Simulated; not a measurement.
## Th2NiC2: relax at fixed volume, PBE, starting moments under 0.1 μB (computed with an electronic-structure code, plane waves, PAW)

```yaml
crystal:
  lattice:
    - [-1.88627, 1.88627, 6.15109]
    - [1.88627, -1.88627, 6.15109]
    - [1.88627, 1.88627, -6.15109]
  atoms:
    - { symbol: C, position: [0.15591, 0.15591, 0.00000] }
    - { symbol: C, position: [0.84409, 0.84409, 0.00000] }
    - { symbol: Ni, position: [0.00000, 0.00000, 0.00000] }
    - { symbol: Th, position: [0.35397, 0.35397, 0.00000] }
    - { symbol: Th, position: [0.64603, 0.64603, 0.00000] }
```

Launched as:

```bash
dft run input.yaml --threads 8 --pin off --max-ram 12288MiB --backend cpu --events-out ev --progress --plain --runs-dir out
```

Input file:

```yaml
crystal:
  lattice:
    - [-1.8862740422, 1.8862740422, 6.1510868135]
    - [1.8862740422, -1.8862740422, 6.1510868135]
    - [1.8862740422, 1.8862740422, -6.1510868135]
  atoms:
    - { symbol: C, position: [0.1559050342, 0.1559050342, 0.0] }
    - { symbol: C, position: [0.8440949658, 0.8440949658, 0.0] }
    - { symbol: Ni, position: [0.0, 0.0, 0.0], spin: 0.05 }
    - { symbol: Th, position: [0.3539673052, 0.3539673052, 0.0] }
    - { symbol: Th, position: [0.6460326948, 0.6460326948, 0.0] }
basis:
  ecutwfc: 420
  ecutrho_ratio: 4
kpoints:
  mp_grid: { grid: [8, 8, 8] }
hamiltonian:
  xc: pbe
scf:
  occupations: { method: gaussian, width: 0.05 }
  lower_state_search: "off"
output:
  forces: true
  stress: true
  eigenvalues: true
  populations: true
magnetization:
  spin_polarized: true
relax:
  f_tol: 0.01
  max_steps: 40
  cell: { stress_tol: 0.1, fix: [volume] }
checkpoint:
  read: start.run
  write: ck
  compress: false
  write_wavefunctions: false
  write_every: 100000
```

start.run holds the converged state of an earlier run of the same cell (PBE, starting moments under 0.1 μB, 8×8×8 mesh).

Output (shortened):

```
Th: projections on atomic orbitals take those of the free atom [Xe 4f14 5d10] 5f0 6s2 6p6 6d2 7s2, of charge +0.00 (hamiltonian.pseudopotentials.projection_atoms); the dataset's partial waves leave at most 9.8e-5 of an orbital's norm unspanned inside its sphere
Engine: dft, aarch64-unknown-linux-gnu
Crystal: 5 atoms, lattice volume = 87.543 Å³
Basis set: ecut = 420 eV, 1697 PW (Γ), FFT grids on a1+a3, a2+a3, a3, exchange–correlation on 54×54×90 points (8 copies of the dense FFT grid, shifted against one another)
Symmetry: 16 space group operations
Space group: I4/mmm (ITA 139), of the structure as read, at distance tolerance 4.4e-5 Å
Magnetic group: BNS 139.531 (UNI 1191), of the structure as read, at distance tolerance 4.4e-5 Å
k-points: 59 of 512
[…]
Fermi energy:    14.827044 eV
--- Forces (eV/Å), atoms counted from 1 ---
  atom   1  C      0.00000000    -0.00000000     0.00197564
  atom   2  C      0.00000000     0.00000000    -0.00197564
  atom   3  Ni     0.00000000    -0.00000000    -0.00000000
  atom   4  Th     0.00000000    -0.00000000    -0.00055394
  atom   5  Th    -0.00000000     0.00000000     0.00055394
--- Stress (GPa, compression-positive) ---
       -0.085581       0.000000       0.000000
        0.000000      -0.085581      -0.000000
        0.000000      -0.000000      -0.085140
  P = ⅓ Tr σ = -0.0854 GPa (-0.854 kbar)
--- Relaxed structure (1 steps of the walk, 1 accepted, 1 SCFs on fresh bases) ---
  F+E_penalty+E_count = -32810.86233030 eV   max|allowed force component| = 1.976e-3 eV/Å   (the final SCF, on the basis selected at the relaxed cell)
  cell:  # Å, volume = 87.5430 Å³
    - [-1.8862740422, 1.8862740422, 6.1510868135]
    - [1.8862740422, -1.8862740422, 6.1510868135]
    - [1.8862740422, 1.8862740422, -6.1510868135]
  atoms:
    - { symbol: C, position: [0.15590503420000001, 0.15590503420000001, 0.0] }
    - { symbol: C, position: [0.8440949658000001, 0.8440949658000001, 0.0] }
    - { symbol: Ni, position: [0.0, 0.0, 0.0] }
    - { symbol: Th, position: [0.3539673052000001, 0.3539673052000001, 0.0] }
    - { symbol: Th, position: [0.6460326948000001, 0.6460326948000001, 0.0] }
--- Löwdin populations: 5 sites ---
  site symbol       q [e]    m [muB]
     0      C      4.6154     0.0000
     1      C      4.6154     0.0000
     2     Ni     17.4277     0.0000
     3     Th     11.5859    -0.0000
     4     Th     11.5859    -0.0000
  spilling = 0.003395 (of n_electrons = 50.000000)
```

In short: gap on the mesh zero (metallic on this mesh); pressure -0.1 GPa; the cell vectors change by under 0.002 Å.

Time: 4.7 s on 8 threads of Arm Neoverse V2, on a shared host, peak memory 0.67 GiB, from a saved state.

Caveats: its cell was relaxed in this study with PBE, without a dispersion term; spin–orbit coupling is left out; starting moments were lost; the run went on from an earlier run's state, and no lower one was sought; the structure was taken from the Materials Project database, whose cells are computed, and wasn't matched to a measured crystal.
